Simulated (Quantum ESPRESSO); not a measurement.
CuCl: dielectric tensor with LDA

The system is CuCl.

```
CELL_PARAMETERS angstrom
3.91000 0.00000 0.00000
-1.95500 3.38616 0.00000
0.00000 0.00000 6.42000
ATOMIC_POSITIONS crystal
Cu 0.66667 0.33333 0.50000
Cu 0.33333 0.66667 0.00000
Cl 0.66667 0.33333 0.88500
Cl 0.33333 0.66667 0.38500
```

* Program: Quantum ESPRESSO 7.5
* Task: dielectric tensor
* Functional: LDA
* Potentials or basis: GBRV 1.5 LDA
* Cutoff: 762 eV
* Density cutoff: 6095 eV
* k mesh: 6 × 6 × 2, shifted
* Occupations: fermi-dirac, width 0.05 eV
* Spin: no spin polarisation
* Form of the LDA correlation: PZ81
* Mixing beta: 0.5
* Most SCF iterations: 120
* SCF threshold: 8e-10 Ry

The pressure is -8.5 GPa and the largest force is 0.019 eV/Å. The electronic dielectric tensor (diagonal) is 5.56, 5.56, 4.85. The born charges (mean of the diagonal) is Cu +1.15; Cl -1.19 e.

Forces in eV/Å, atoms in the order of the input:
```
Cu   0.000  0.000  0.019
Cu   0.000  0.000  0.019
Cl   0.000  0.000 -0.019
Cl   0.000  0.000 -0.019
```

Levels at points of the mesh, in eV from the valence-band top:
| k point | band 24 | band 25 | band 26 | band 27 | band 28 | band 29 |
| --- | --- | --- | --- | --- | --- | --- |
| (0.00, 0.00, 0.25) | -0.31 | 0.00 | 0.00 | 1.01 | 2.40 | 5.99 |

Electronic dielectric tensor:
```
5.56 0.00 0.00
0.00 5.56 0.00
0.00 0.00 4.85
```

Born effective charge tensors (e):
atom 1, Cu
```
1.20 0.00 0.00
0.00 1.20 0.00
0.00 0.00 1.05
```
atom 2, Cu
```
1.20 0.00 0.00
0.00 1.20 0.00
0.00 0.00 1.05
```
atom 3, Cl
```
-1.24  0.00  0.00
 0.00 -1.24  0.00
 0.00  0.00 -1.10
```
atom 4, Cl
```
-1.24  0.00  0.00
 0.00 -1.24  0.00
 0.00  0.00 -1.10
```

Wall time 17 min on 1 thread of Intel(R) Xeon(R) Processor @ 2.50GHz (Skylake/Cascade Lake), with other jobs on the host, peak memory 0.38 GiB.

Caveat: the k mesh is coarse (spacing up to 0.49 Å⁻¹), so the values aren't converged; the mesh is thin for the dielectric tensor, Born charges and intensities, which usually come out too large; the cell is more than 3 GPa from zero pressure, which shifts response properties; the gap on the mesh is small and may close between mesh points, in which case fixed occupations spoil the response; the Born charges break their sum rule by 0.09 e, a sign of too thin a mesh.
